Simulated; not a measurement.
# CsLiWO4: normal modes, part 3 of 4

The task, for CsLiWO4: relax the cell and compute the harmonic modes.

DFT PBE, scalar-relativistic, plane waves, PAW.

## 4. The relaxation

input.yaml

```yaml
crystal:
  lattice:
    - [-2.9968068085, 2.9968068085, 4.2234187441]
    - [2.9968068085, -2.9968068085, 4.2234187441]
    - [2.9968068085, 2.9968068085, -4.2234187441]
  atoms:
    - { symbol: Cs, position: [0.0, 0.0, 0.0] }
    - { symbol: Li, position: [0.75, 0.25, 0.5] }
    - { symbol: W, position: [0.5, 0.5, 0.0] }
    - { symbol: O, position: [0.6148571168, 0.4341668838, 0.2940943465] }
    - { symbol: O, position: [0.1400725373, 0.3207627703, 0.7059056535] }
    - { symbol: O, position: [0.5658331162, 0.8599274627, 0.180690233] }
    - { symbol: O, position: [0.6792372297, 0.3851428832, 0.819309767] }
basis:
  ecutwfc: 420
kpoints:
  mp_grid: { grid: [6, 6, 6] }
hamiltonian:
  xc: pbe
scf:
  occupations: { method: gaussian, width: 0.02 }
output:
  forces: true
  stress: true
  eigenvalues: true
relax:
  adjacent_minimum: "off"
  f_tol: 0.005
  max_steps: 80
  cell: { stress_tol: 0.05 }
```

The run is started by

```sh
$ dft run input.yaml --threads 2 --pin off --max-ram 5120MiB --backend cpu --events-out ev --progress --plain --runs-dir out
```

Standard output:

```text
Warning: RAYON_NUM_THREADS=2 ignored (pool sized by the plan → 2); use --threads N
Engine: dft, aarch64-unknown-linux-gnu
Pseudopotentials: kind: paw
Pseudopotential: Cs, paw, valence charge 9, recommended cutoff 420 eV (normal), Cs.paw
Pseudopotential: Li, paw, valence charge 3, recommended cutoff 420 eV (normal), Li.paw
Pseudopotential: W, paw, valence charge 14, recommended cutoff 420 eV (normal), W.paw
Pseudopotential: O, paw, valence charge 6, recommended cutoff 420 eV (normal), O.paw
Functional definition: PBE
  parameter kappa = 0.804
  parameter beta = 0.06672455060314922
  exchange = pbe_x(kappa = kappa, mu = beta*pi^2/3)
  correlation = pbe_c(beta = beta)
Crystal: 7 atoms, lattice volume = 151.720 Å³
Basis set: ecut = 420 eV, 2943 PW (Γ), exchange–correlation on 80×80×80 points (8 copies of the dense FFT grid, shifted against one another)
Bands: 32, of which v1, the nominal top of the filled ones, is band 25 counted from 1 (24 counted from 0)
Symmetry: 4 space group operations
Space group: I-4 (ITA 82), of the structure as read, at distance tolerance 5.3e-5 Å
k-points: 36 of 216 (time reversal used)
Non-local potential: Cs, projectors of the file, l = 0: 3, l = 1: 2, l = 2: 2, l = 3: 2
Non-local potential: Li, projectors of the file, l = 0: 3, l = 1: 2, l = 2: 1
Non-local potential: W, projectors of the file, l = 0: 3, l = 1: 2, l = 2: 2, l = 3: 1
Non-local potential: O, projectors of the file, l = 0: 2, l = 1: 2, l = 2: 1
PAW form: soft (Blöchl's): semilocal exchange-correlation on the pseudo side does not see the compensation charge
PAW one-centre angular grid: Cs, 194 points (default); XC on 64 Gauss nodes
PAW one-centre angular grid: Li, 110 points (default); XC on 64 Gauss nodes
PAW one-centre angular grid: W, 590 points (default); XC on 64 Gauss nodes
PAW one-centre angular grid: O, 110 points (default); XC on 64 Gauss nodes
Initial density: superposition of atomic densities (neutral atoms: chi_scale 0, normalization atom), corrected by the library's trained network
Initial wavefunctions: pseudopotential atomic-orbital guess
Functional: x = pbe(κ = 0.804, μ = 0.2195149727645171), c = pbe(β = 0.06672455060314922)
SCF iter   1: F=—  HF=-18536.213536 eV  |F-HF|=—  |Δ(HF+E_count)|=         —  Δρ=1.08e-3  dr2=1.39e-3  ethr=1.77e-3  ⟨swp⟩=6.8  Hψ=5356  notcnv=0
preconditioner: auto → Resta (q_TF=auto, 2.267 Å⁻¹)  ε∞=3.4  [insulator: Δε(μ)=4.680 eV  Ē_g=12.414 eV  σ=0.020 eV  W_gap=1.00  n_scr=26 (ndim 8)  ℏωp=19.1 eV  f_vac=0.199  D(μ)=0.00/eV (n_scr^D=0)  ε∞_Penn≈3.4]
SCF iter   2: F=—  HF=-18536.215064 eV  |F-HF|=—  |Δ(HF+E_count)|=   1.53e-3  Δρ=5.39e-4  dr2=3.89e-4  ethr=2.78e-6  ⟨swp⟩=2.1  Hψ=2509  notcnv=0  defer=36
SCF iter   3: F=—  HF=-18536.215733 eV  |F-HF|=—  |Δ(HF+E_count)|=   6.69e-4  Δρ=3.39e-4  dr2=1.85e-4  ethr=7.77e-7  ⟨swp⟩=2.0  Hψ=1692  notcnv=0  defer=36
SCF iter   4: F=—  HF=-18536.215876 eV  |F-HF|=—  |Δ(HF+E_count)|=   1.43e-4  Δρ=1.11e-4  dr2=3.11e-5  ethr=3.70e-7  ⟨swp⟩=2.0  Hψ=1682  notcnv=0  defer=36
SCF iter   5: F=—  HF=-18536.215889 eV  |F-HF|=—  |Δ(HF+E_count)|=   1.30e-5  Δρ=3.62e-5  dr2=2.75e-6  ethr=6.22e-8  ⟨swp⟩=2.0  Hψ=1658  notcnv=0  defer=36
SCF iter   6: F=-18536.215890 eV  HF=-18536.215890 eV  |F-HF|=1.25e-8  |Δ(HF+E_count)|=   4.01e-7  Δρ=6.14e-6  dr2=8.35e-8  ethr=2.00e-10  ⟨swp⟩=9.0  Hψ=5580  notcnv=0
SCF 1 converged in 6 iterations: F = -18536.215890 eV  dr2 = 8.35e-8
relax step   1: F+E_penalty+E_count = -18536.21588956 eV  Δ(F+E_penalty+E_count) = +0.000e0 eV  max|allowed force component| = 4.132e-2 eV/Å  Δτ_max = 0.0000 Å  P = -0.162 GPa  Ω = 151.720 Å³  (6 SCF iters, dr2 threshold 1.00e-7 eV, accepted)
Crystal: 7 atoms, lattice volume = 151.379 Å³
Basis set: ecut = 420 eV, 2927 PW (Γ), exchange–correlation on 80×80×80 points (8 copies of the dense FFT grid, shifted against one another)
Initial density: handed on by an earlier stage of this run
Initial wavefunctions: those handed on with the density
iter 1 solved again at ethr=3.82e-7 eV; its pass at ethr=3.10e-3 eV (dr2=1.91e-4 eV) is discarded
SCF iter   1: F=—  HF=-18536.217046 eV  |F-HF|=—  |Δ(HF+E_count)|=         —  Δρ=3.77e-4  dr2=1.63e-4  ethr=3.82e-7  ⟨swp⟩=2.8  Hψ=5469  notcnv=0
preconditioner: auto → Resta (q_TF=auto, 2.268 Å⁻¹)  ε∞=3.4  [insulator: Δε(μ)=4.690 eV  Ē_g=12.437 eV  σ=0.020 eV  W_gap=1.00  n_scr=26 (ndim 8)  ℏωp=19.1 eV  f_vac=0.198  D(μ)=0.00/eV (n_scr^D=0)  ε∞_Penn≈3.4]
SCF iter   2: F=—  HF=-18536.217026 eV  |F-HF|=—  |Δ(HF+E_count)|=   2.01e-5  Δρ=2.07e-4  dr2=4.92e-5  ethr=3.26e-7  ⟨swp⟩=2.0  Hψ=1589  notcnv=0
SCF iter   3: F=—  HF=-18536.217023 eV  |F-HF|=—  |Δ(HF+E_count)|=   3.06e-6  Δρ=1.16e-4  dr2=2.01e-5  ethr=9.83e-8  ⟨swp⟩=2.0  Hψ=1726  notcnv=0
SCF iter   4: F=—  HF=-18536.217021 eV  |F-HF|=—  |Δ(HF+E_count)|=   1.33e-6  Δρ=1.76e-5  dr2=5.17e-7  ethr=4.02e-8  ⟨swp⟩=2.2  Hψ=1848  notcnv=0
SCF iter   5: F=-18536.217022 eV  HF=-18536.217022 eV  |F-HF|=1.97e-8  |Δ(HF+E_count)|=   2.54e-7  Δρ=6.11e-6  dr2=6.87e-8  ethr=3.29e-10  ⟨swp⟩=5.2  Hψ=4620  notcnv=0
SCF 2 converged in 5 iterations: F = -18536.217022 eV  dr2 = 6.87e-8
relax step   2: F+E_penalty+E_count = -18536.21702171 eV  Δ(F+E_penalty+E_count) = -1.132e-3 eV  max|allowed force component| = 9.152e-3 eV/Å  Δτ_max = 0.0046 Å  P = +0.003 GPa  Ω = 151.379 Å³  energy of the carried Pulay correction = +6.798e-4 eV  (5 SCF iters, dr2 threshold 1.65e-7 eV, accepted)
Crystal: 7 atoms, lattice volume = 151.084 Å³
Basis set: ecut = 420 eV, 2911 PW (Γ), exchange–correlation on 80×80×80 points (8 copies of the dense FFT grid, shifted against one another)
iter 1 solved again at ethr=3.88e-7 eV; its pass at ethr=3.10e-3 eV (dr2=1.94e-4 eV) is discarded
SCF iter   1: F=—  HF=-18536.217853 eV  |F-HF|=—  |Δ(HF+E_count)|=         —  Δρ=4.17e-4  dr2=1.98e-4  ethr=3.88e-7  ⟨swp⟩=2.2  Hψ=5378  notcnv=0
preconditioner: auto → Resta (q_TF=auto, 2.269 Å⁻¹)  ε∞=3.4  [insulator: Δε(μ)=4.696 eV  Ē_g=12.438 eV  σ=0.020 eV  W_gap=1.00  n_scr=26 (ndim 8)  ℏωp=19.1 eV  f_vac=0.198  D(μ)=0.00/eV (n_scr^D=0)  ε∞_Penn≈3.4]
SCF iter   2: F=—  HF=-18536.217838 eV  |F-HF|=—  |Δ(HF+E_count)|=   1.43e-5  Δρ=2.44e-4  dr2=6.28e-5  ethr=3.88e-7  ⟨swp⟩=2.2  Hψ=1735  notcnv=0
SCF iter   3: F=—  HF=-18536.217822 eV  |F-HF|=—  |Δ(HF+E_count)|=   1.59e-5  Δρ=1.41e-4  dr2=3.21e-5  ethr=1.26e-7  ⟨swp⟩=2.0  Hψ=1590  notcnv=0
SCF iter   4: F=—  HF=-18536.217822 eV  |F-HF|=—  |Δ(HF+E_count)|=   7.75e-7  Δρ=1.93e-5  dr2=4.72e-7  ethr=6.42e-8  ⟨swp⟩=2.8  Hψ=1894  notcnv=0
SCF iter   5: F=—  HF=-18536.217823 eV  |F-HF|=—  |Δ(HF+E_count)|=   1.69e-6  Δρ=4.30e-6  dr2=3.20e-8  ethr=9.43e-10  ⟨swp⟩=2.0  Hψ=1677  notcnv=0
SCF iter   6: F=-18536.217823 eV  HF=-18536.217823 eV  |F-HF|=1.46e-9  |Δ(HF+E_count)|=   2.72e-8  Δρ=9.44e-7  dr2=1.24e-9  ethr=1.05e-11  ⟨swp⟩=5.7  Hψ=4878  notcnv=0
SCF 3 converged in 6 iterations: F = -18536.217823 eV  dr2 = 1.24e-9
relax step   3: F+E_penalty+E_count = -18536.21782333 eV  Δ(F+E_penalty+E_count) = -8.016e-4 eV  max|allowed force component| = 8.524e-3 eV/Å  Δτ_max = 0.0070 Å  P = +0.045 GPa  Ω = 151.084 Å³  energy of the carried Pulay correction = +1.268e-3 eV  (6 SCF iters, dr2 threshold 5.23e-9 eV, accepted)
Crystal: 7 atoms, lattice volume = 150.763 Å³
iter 1 solved again at ethr=1.13e-6 eV; its pass at ethr=3.10e-3 eV (dr2=5.67e-4 eV) is discarded
SCF iter   1: F=—  HF=-18536.218750 eV  |F-HF|=—  |Δ(HF+E_count)|=         —  Δρ=7.72e-4  dr2=6.12e-4  ethr=1.13e-6  ⟨swp⟩=2.1  Hψ=5497  notcnv=0
preconditioner: auto → Resta (q_TF=auto, 2.270 Å⁻¹)  ε∞=3.4  [insulator: Δε(μ)=4.707 eV  Ē_g=12.434 eV  σ=0.020 eV  W_gap=1.00  n_scr=26 (ndim 8)  ℏωp=19.1 eV  f_vac=0.196  D(μ)=0.00/eV (n_scr^D=0)  ε∞_Penn≈3.4]
SCF iter   2: F=—  HF=-18536.218705 eV  |F-HF|=—  |Δ(HF+E_count)|=   4.46e-5  Δρ=4.46e-4  dr2=2.04e-4  ethr=1.13e-6  ⟨swp⟩=1.0  Hψ=1152  notcnv=0
SCF iter   3: F=—  HF=-18536.218738 eV  |F-HF|=—  |Δ(HF+E_count)|=   3.27e-5  Δρ=3.64e-4  dr2=2.28e-4  ethr=4.08e-7  ⟨swp⟩=2.0  Hψ=1812  notcnv=0
SCF iter   4: F=—  HF=-18536.218695 eV  |F-HF|=—  |Δ(HF+E_count)|=   4.31e-5  Δρ=3.97e-5  dr2=2.10e-6  ethr=4.08e-7  ⟨swp⟩=2.0  Hψ=1473  notcnv=0
SCF iter   5: F=—  HF=-18536.218662 eV  |F-HF|=—  |Δ(HF+E_count)|=   3.35e-5  Δρ=1.54e-5  dr2=3.64e-7  ethr=4.21e-9  ⟨swp⟩=2.0  Hψ=2016  notcnv=0
SCF iter   6: F=—  HF=-18536.218662 eV  |F-HF|=—  |Δ(HF+E_count)|=   2.42e-7  Δρ=3.62e-6  dr2=1.47e-8  ethr=7.27e-10  ⟨swp⟩=2.0  Hψ=1679  notcnv=0
SCF iter   7: F=-18536.218662 eV  HF=-18536.218662 eV  |F-HF|=2.55e-10  |Δ(HF+E_count)|=   3.51e-9  Δρ=9.59e-7  dr2=1.07e-9  ethr=9.08e-12  ⟨swp⟩=5.1  Hψ=4379  notcnv=0
SCF 4 converged in 7 iterations: F = -18536.218662 eV  dr2 = 1.07e-9
relax step   4: F+E_penalty+E_count = -18536.21866180 eV  Δ(F+E_penalty+E_count) = -8.385e-4 eV  max|allowed force component| = 2.908e-3 eV/Å  Δτ_max = 0.0135 Å  P = +0.021 GPa  Ω = 150.763 Å³  energy of the carried Pulay correction = +1.910e-3 eV  (7 SCF iters, dr2 threshold 4.54e-9 eV, accepted)
Initial wavefunctions: pseudopotential atomic-orbital guess (no wavefunctions were taken with the density)
iter 1 solved again at ethr=1.58e-7 eV; its pass at ethr=3.10e-3 eV (dr2=7.89e-5 eV) is discarded
SCF iter   1: F=—  HF=-18536.216924 eV  |F-HF|=—  |Δ(HF+E_count)|=         —  Δρ=4.05e-5  dr2=3.68e-7  ethr=1.58e-7  ⟨swp⟩=3.3  Hψ=8352  notcnv=0
preconditioner: auto → Resta (q_TF=auto, 2.270 Å⁻¹)  ε∞=3.4  [insulator: Δε(μ)=4.711 eV  Ē_g=12.432 eV  σ=0.020 eV  W_gap=1.00  n_scr=26 (ndim 8)  ℏωp=19.1 eV  f_vac=0.197  D(μ)=0.00/eV (n_scr^D=0)  ε∞_Penn≈3.4]
SCF iter   2: F=—  HF=-18536.216890 eV  |F-HF|=—  |Δ(HF+E_count)|=   3.36e-5  Δρ=1.97e-5  dr2=1.52e-7  ethr=7.37e-10  ⟨swp⟩=2.1  Hψ=2020  notcnv=0
SCF iter   3: F=—  HF=-18536.216890 eV  |F-HF|=—  |Δ(HF+E_count)|=   1.60e-7  Δρ=9.52e-6  dr2=3.35e-8  ethr=3.04e-10  ⟨swp⟩=2.0  Hψ=1474  notcnv=0
SCF iter   4: F=—  HF=-18536.216890 eV  |F-HF|=—  |Δ(HF+E_count)|=   4.23e-8  Δρ=1.04e-6  dr2=5.48e-10  ethr=6.70e-11  ⟨swp⟩=2.0  Hψ=1836  notcnv=0
SCF iter   5: F=-18536.216890 eV  HF=-18536.216890 eV  |F-HF|=3.64e-12  |Δ(HF+E_count)|=  6.29e-10  Δρ=1.88e-7  dr2=2.43e-11  ethr=1.00e-12  ⟨swp⟩=5.4  Hψ=4610  notcnv=0
SCF 5 converged in 5 iterations: F = -18536.216890 eV  dr2 = 2.43e-11
relax step   5: F+E_penalty+E_count = -18536.21689029 eV  Δ(F+E_penalty+E_count) = +1.772e-3 eV  max|allowed force component| = 2.990e-3 eV/Å  Δτ_max = 0.0000 Å  P = -0.000 GPa  Ω = 150.763 Å³  stress off target by 3.75e-3 GPa  SCF on the basis re-selected at this cell (its energy is not comparable with the rows above)  (5 SCF iters)
basis re-selected at this cell: Δ(F+E_penalty+E_count) = +1.772e-3 eV, ΔP = -0.022 GPa vs the last step (what re-selecting the basis moved, of the pressure what is left beyond the Pulay correction that the steps carried, after the strain that the cell walked since its last selection, with what the two solves' SCF thresholds leave and, on support functions, any second-order correction that the steps lacked; it is no measure of the basis error at this ecutwfc). This SCF's stress stands 3.75e-3 GPa from its target on what of the cell is left free (relax.cell.stress_tol is 5.00e-2 GPa) and its largest allowed force component is 2.99e-3 eV/Å (relax.f_tol is 5.00e-3 eV/Å): within both
SCF converged after 5 iterations
Free energy (F): -18536.216890 eV
Harris-Foulkes:  -18536.216890 eV  (|F-HF|=3.64e-12)
Internal energy: -18536.216890 eV  (E = F + TS)
E sigma→0 (E₀):  -18536.216890 eV
Fermi energy:    4.387171 eV
--- Per-component energies (eV) ---
  E_band       = -590.752556
  E_kinetic    = 1309.233987
  E_local      = -4543.098119  (includes V_loc(G=0)·N_el)
  E_nonlocal   = 188.502452
  E_hartree    = 1753.527690
  E_xc         = -745.512469
  E_vxc        = -752.835866  (∫ρ·V_xc dr)
  E_paw        = -14281.427388  (= ΣΔE_a)
  E_vpaw       = -299.620398  (= ΣTr[D̂ρ^β])
  E_aug_tail   = 0.009772  (compensation charges beyond the density's cutoff)
  E_ewald      = -2217.452815
  E_smearing   = -0.000000  (= −TS)
  E_closure    = 0.000000  (closes the sum)
  Σ components = -18536.216890   (vs F -18536.216890, Δ=0.00e0)
--- Forces (eV/Å), atoms counted from 1 ---
  atom   1  Cs     0.00000000    -0.00000000     0.00000000
  atom   2  Li    -0.00000000     0.00000000     0.00000000
  atom   3  W     -0.00000000     0.00000000     0.00000000
  atom   4  O      0.00057603    -0.00298962    -0.00147724
  atom   5  O     -0.00057603     0.00298962    -0.00147724
  atom   6  O     -0.00298962    -0.00057603     0.00147724
  atom   7  O      0.00298962     0.00057603     0.00147724
  max |Σ_I F_I| component: 7.55e-17 eV/Å
--- Stress (GPa, compression-positive) ---
        0.001363       0.000001       0.000000
       -0.000001       0.001363       0.000000
        0.000000       0.000000      -0.003746
  P = ⅓ Tr σ = -0.0003 GPa (-0.003 kbar)
--- Band table (eV; the first three rows and the last of 36) ---
  k-point 0: bands = ["-70.8298", "-39.7314", "-35.3034", "-35.3034", "-35.3026", "-16.9374", "-14.1070", "-13.4746", "-13.4746", "-13.4604", "-3.7986", "-3.7986", "-3.7924", "-0.8967", "-0.8459", "-0.7963", "-0.7963", "-0.7498", "-0.6014", "0.8462", "0.8462", "0.9138", "1.9482", "2.0318", "2.0318", "6.7425", "7.3208", "7.4095", "8.8900", "8.8900", "9.0470", "9.9298"]
  k-point 1: bands = ["-70.8298", "-39.7314", "-35.3035", "-35.3035", "-35.3026", "-16.9339", "-14.0968", "-13.4924", "-13.4749", "-13.4587", "-3.8194", "-3.8057", "-3.7829", "-1.0246", "-0.8627", "-0.8575", "-0.7915", "-0.7656", "-0.4225", "0.7677", "1.0053", "1.0542", "1.8962", "1.9409", "1.9997", "7.0726", "7.3982", "7.4590", "8.7728", "8.9302", "9.0113", "9.9761"]
  k-point 2: bands = ["-70.8298", "-39.7314", "-35.3035", "-35.3035", "-35.3026", "-16.9276", "-14.0669", "-13.5363", "-13.4747", "-13.4563", "-3.8396", "-3.8209", "-3.7970", "-1.1537", "-0.9764", "-0.9072", "-0.7968", "-0.7018", "-0.2498", "0.7675", "1.2840", "1.3085", "1.7282", "1.8163", "1.9066", "7.2198", "7.5472", "8.0492", "8.6084", "8.8215", "9.0318", "10.2397"]
  k-point 35: bands = ["-70.8298", "-39.7314", "-35.3035", "-35.3035", "-35.3027", "-16.9233", "-14.0269", "-13.5686", "-13.4739", "-13.4739", "-3.8313", "-3.8176", "-3.8176", "-1.2255", "-1.0175", "-1.0175", "-0.9131", "-0.6693", "-0.1126", "1.0012", "1.4849", "1.4849", "1.5905", "1.7650", "1.7650", "7.1111", "7.5463", "8.4928", "8.6734", "8.8445", "8.8445", "9.8506"]
--- Relaxed structure (4 steps of the walk, 4 accepted, 1 SCFs on fresh bases) ---
  F+E_penalty+E_count = -18536.21689029 eV   max|allowed force component| = 2.990e-3 eV/Å   (the final SCF, on the basis selected at the relaxed cell)
  cell:  # Å, volume = 150.7634 Å³
    - [-2.9948440897217092, 2.9948440897217092, 4.202305333602815]
    - [2.9948440897217092, -2.9948440897217092, 4.202305333602815]
    - [2.9948440897217092, 2.9948440897217092, -4.202305333602815]
  atoms:
    - { symbol: Cs, position: [7.334627893916314e-21, 8.626720065169148e-21, 1.2920921712564341e-21] }
    - { symbol: Li, position: [0.75, 0.25000000000000006, 0.5] }
    - { symbol: W, position: [0.5, 0.5, 1.2920921712519784e-21] }
    - { symbol: O, position: [0.6140422154163088, 0.4380013845340006, 0.29753702904914564] }
    - { symbol: O, position: [0.14046435548485517, 0.3165051863671632, 0.7024629709508545] }
    - { symbol: O, position: [0.5619986154659995, 0.859535644515145, 0.1760408308823081] }
    - { symbol: O, position: [0.683494813632837, 0.38595778458369134, 0.8239591691176922] }
```

Run time: 78 s. Hardware: 2 threads of Arm Neoverse N1, shared host; peak memory 0.49 GiB.

Step by step:

| step | energy from step 1 (eV/cell) | largest force component (eV/Å) | pressure (GPa) | volume (Å³) |
| --- | --- | --- | --- | --- |
| 1 | 0.0000 | 0.0413 | -0.16 | 151.72 |
| 2 | -0.0011 | 0.0092 | 0.00 | 151.38 |
| 3 | -0.0019 | 0.0085 | 0.05 | 151.08 |
| 4 | -0.0028 | 0.0029 | 0.02 | 150.76 |
| 5 | -0.0010 | 0.0030 | 0.00 | 150.76 |

Step 1 is the start. Step 5 repeats the geometry before it on a plane-wave basis chosen anew for that cell, so its energy need not be comparable with the rows above.

Lengths and angles in the start's conventional setting:

|  | before | after | change |
| --- | --- | --- | --- |
| a (Å) | 5.994 | 5.990 | -0.1 % |
| b (Å) | 5.994 | 5.990 | -0.1 % |
| c (Å) | 8.447 | 8.405 | -0.5 % |
| volume (Å³/atom) | 21.67 | 21.54 | -0.6 % |
| shortest distance (Å) | 1.792 | 1.791 | 0.0 % |
| space group (0.01 Å) | I-4 | I-4 | same |

The run keeps the 4 symmetry operations of the start, so it could not have lowered the symmetry.

(Continued in part 4 of 4.)
